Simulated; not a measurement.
## Na2Te: computed properties

All numbers below come from an electronic-structure code, DFT r2SCAN, scalar-relativistic, plane waves, PAW.

Cutoff 500 eV; k points 6×6×6 on the computed 3-atom cell (Γ-centred); Gaussian smearing, width 0.02 eV; no spin polarisation.

The structure is relaxed at this level of theory with its symmetry kept. Whether it is the stable form of this composition wasn't checked.

```cif
data_structure
_symmetry_space_group_name_H-M 'P 1'
_symmetry_Int_Tables_number 1
_cell_length_a 5.1467
_cell_length_b 5.1467
_cell_length_c 5.1467
_cell_angle_alpha 60.000
_cell_angle_beta 60.000
_cell_angle_gamma 60.000
_cell_volume 96.40
loop_
_atom_site_label
_atom_site_type_symbol
_atom_site_fract_x
_atom_site_fract_y
_atom_site_fract_z
_atom_site_occupancy
Na1 Na 0.25000 0.25000 0.25000 1
Na2 Na 0.75000 0.75000 0.75000 1
Te1 Te 0.00000 0.00000 0.00000 1
```

- Space group: Fm-3m (No. 225)
- Volume per atom: 216.8 bohr³
- Formation energy from the elements' standard states (uncorrected): -1.128 eV/atom
- Generalised Kohn–Sham band gap: 2.67 eV, direct at Γ
- Löwdin character of the top 1 eV of the valence band: Te 5p 95 %
- Electron masses at the edge by Cartesian direction of the standard setting (m_e; degenerate bands sorted by energy; no spin-orbit coupling): x: 0.24; y: 0.24; z: 0.24
- Hole masses at the edge by Cartesian direction of the standard setting (m_e; degenerate bands sorted by energy; no spin-orbit coupling): x: 1.6, 1.6, 0.34; y: 1.6, 1.6, 0.34; z: 1.6, 1.6, 0.34
- Bulk modulus: 20.7 GPa
- Its pressure derivative: 4.3
- Electronic dielectric constant xx, yy, zz of the standard setting (independent particles): 4.2, 4.2, 4.2
- Bader charges (e): Na (2 in the cell) 0.83, Te (1 in the cell) -1.65

Spin-orbit coupling is left out, which matters for the bands of heavy elements.

Cost: 12 runs of about 2.9 core-minutes in all, on Arm Neoverse V1 (shared hosts).